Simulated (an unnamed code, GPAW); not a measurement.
Given: the input of a run of the unnamed code on BiO. The cell comes from a database or a generator and needn't be the stable form of this composition.

The input input.yaml:

```yaml
crystal:
  lattice:
    - [3.88352014, 0.0, 0.0]
    - [1.8237423931, 3.4286575159, 0.0]
    - [1.8237423931, 1.0956194895, 3.2488937033]
  atoms:
    - { symbol: Bi, position: [0.007272, 0.007272, 0.007272] }
    - { symbol: O, position: [0.267728, 0.267728, 0.267728] }
kpoints:
  mp_grid: { grid: [8, 8, 8] }
scf:
  occupations: { method: gaussian, width: 0.02 }
hamiltonian:
  xc: pbe
  pseudopotentials: { kind: all_electron, lapw: { basis_error: 0.001 } }
output:
  forces: true
  stress: true
  eigenvalues: true
```

Potentials or basis: all-electron LAPW, scalar-relativistic.

Launch:

```sh
$ dft run input.yaml --threads 1 --pin off --max-ram 3072MiB --backend cpu --events-out ev --progress --plain --runs-dir out
```

Q: Translate it to GPAW 26.7.0 (ASE script). Potentials or basis there: GPAW PAW data sets (gpaw-data 1.2.1), cutoff 800 eV.

A: As run (cutoffs and basis follow the program's own potentials, and thresholds, step limits or extra output files can differ):

File run.py:

```python
from ase.dft.bandgap import bandgap
from ase.io import read, write
from ase.units import GPa
from gpaw import GPAW, PW

atoms = read('BiO.xyz')

calc = GPAW(mode=PW(800),
            xc='PBE',
            kpts={'size': (8, 8, 8), 'gamma': True},
            occupations={'name': 'methfessel-paxton', 'order': 0, 'width': 0.02},
            nbands=20,
            convergence={'density': 1e-05, 'energy': 1e-05},
            maxiter=150,
            txt='gpaw.txt')
atoms.calc = calc
energy = atoms.get_potential_energy()
forces = atoms.get_forces()
stress = atoms.get_stress()
calc.write('gs.gpw')
write('result.traj', atoms)
print(f'Energy: {energy:.6f} eV')
print('Forces (eV/A):')
print(forces.round(4))
print('Stress (GPa):', (stress / GPa).round(3))
print('Fermi level:', round(calc.get_fermi_level(), 4), 'eV')
print(f'Gap: {bandgap(calc)[0]:.4f} eV, direct: {bandgap(calc, direct=True)[0]:.4f} eV')
```

Contents of BiO.xyz:

```xyz
2
Lattice="3.8835201400 0.0000000000 0.0000000000 1.8237423931 3.4286575159 0.0000000000 1.8237423931 1.0956194895 3.2488937033" Properties=species:S:1:pos:R:3 pbc="T T T"
Bi     0.0547654678      0.0329005424      0.0236259550
O      2.0162608869      1.2112756341      0.8698198134
```

Potentials or basis: GPAW PAW data sets (gpaw-data 1.2.1), pw.

Launch:

```bash
$ OMP_NUM_THREADS=1 python run.py
```

Both were run:

|  | unnamed code | GPAW |
| --- | --- | --- |
| Pressure | 0.4 GPa | 0.2 GPa |

Where the unnamed code's input types no cutoff or centring, it takes its own default and a Γ-centred mesh.

Pressure is positive in compression.

Wall times with 2 atoms in the input: PBE single point in the unnamed code, 43 s on one thread of Arm Neoverse V2. Time covers all that its run computed. The hosts were shared with other jobs. The unnamed code was a development build.
